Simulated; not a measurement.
HgSe, 2 atoms in the cell. The structure is cubic, space group Fm-3m (No. 225). The conventional cell has a = 5.809 Å, b = 5.809 Å, c = 5.809 Å, α = 90.00°, β = 90.00°, γ = 90.00°. Around Hg (site symmetry m-3m) lie 6 Se at 2.90 Å. Around Se (site symmetry m-3m) lie 6 Hg at 2.90 Å. Measurements of this composition are mostly on another form, of space group No. 216.

| Quantity | Value |
| --- | --- |
| Program | unnamed code |
| Task | band structure |
| Functional | PBE |
| Potentials or basis | built-in PAW |
| Cutoff | 420 eV (not typed: the program's choice for these potentials) |
| k mesh | 8 × 8 × 8 |
| Occupations | fermi-dirac, width 0.05 eV |
| Spin | no spin polarisation |
| Path | [["G", "X", "W", "K", "G", "L", "U", "W", "L", "K"], ["U", "X"]] |
| Points for each segment of the path | 14 |

Potentials or basis: built-in PAW.

Launch:

```console
$ dft run input.yaml --threads 2 --pin off --max-ram 5632MiB --backend cpu --events-out ev --progress --plain --runs-dir out
```

Hardware: 2 threads of Arm Neoverse V1 (shared host).

Problem. Estimate the wall time of this run.

Solution. Run time: 2.8 s on 2 threads of Arm Neoverse V1 (shared host), peak memory 0.35 GiB. Counts: scf iterations 6, plane waves 941, k points 29, bands 24.
